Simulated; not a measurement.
Input of a run:

Contents of input.yaml:

```yaml
crystal:
  lattice:
    - [2.865, 0.0, 0.0]
    - [0.0, 4.645, 0.0]
    - [0.0, 0.0, 4.045]
  atoms:
    - { symbol: Ru, position: [0.5, 0.5, 0.1508] }
    - { symbol: Ru, position: [0.0, 0.0, 0.8492] }
    - { symbol: B, position: [0.5, 0.691, 0.639] }
    - { symbol: B, position: [0.5, 0.309, 0.639] }
    - { symbol: B, position: [0.0, 0.191, 0.361] }
    - { symbol: B, position: [0.0, 0.809, 0.361] }
hamiltonian:
  xc: lda
  pseudopotentials: { kind: paw }
kpoints:
  mp_grid: { grid: [9, 6, 7] }
scf:
  occupations: { method: fermi_dirac, width: 0.05 }
output:
  forces: true
  stress: true
  eigenvalues: true
relax:
  f_tol: 0.01
  max_steps: 40
  cell: { stress_tol: 0.05 }
```

Potentials or basis: built-in PAW.

Launch:

```console
$ dft run input.yaml --threads 2 --pin off --max-ram 5632MiB --backend cpu --events-out ev --progress --plain --runs-dir out
```

Q: What does it give for the relaxed volume?

A: 8.68 Å³/atom.

Q: What does it give for the band gap on the k mesh?

A: None (metal or under the smearing width).

Final structure:
```yaml
crystal:
  lattice:
    - [2.83081, 0.00000, 0.00000]
    - [0.00000, 4.59562, 0.00000]
    - [0.00000, 0.00000, 4.00140]
  atoms:
    - { symbol: Ru, position: [0.50000, 0.50000, 0.15111] }
    - { symbol: Ru, position: [0.00000, 0.00000, 0.84889] }
    - { symbol: B, position: [0.50000, 0.69563, 0.63709] }
    - { symbol: B, position: [0.50000, 0.30437, 0.63709] }
    - { symbol: B, position: [0.00000, 0.19563, 0.36291] }
    - { symbol: B, position: [0.00000, 0.80437, 0.36291] }
```

Caveat: the PAW data sets come from PBE, with cores solved anew for the run's functional, which leaves a small shift of forces and pressure. LDA usually gives volumes a few per cent too small.

A run of the LDA cell relaxation behind this (6 atoms in its input) took 20 s of wall time on 2 threads of Arm Neoverse V2, with a peak memory of 0.39 GiB. The host was shared, so the time is rough. The program was a development build.
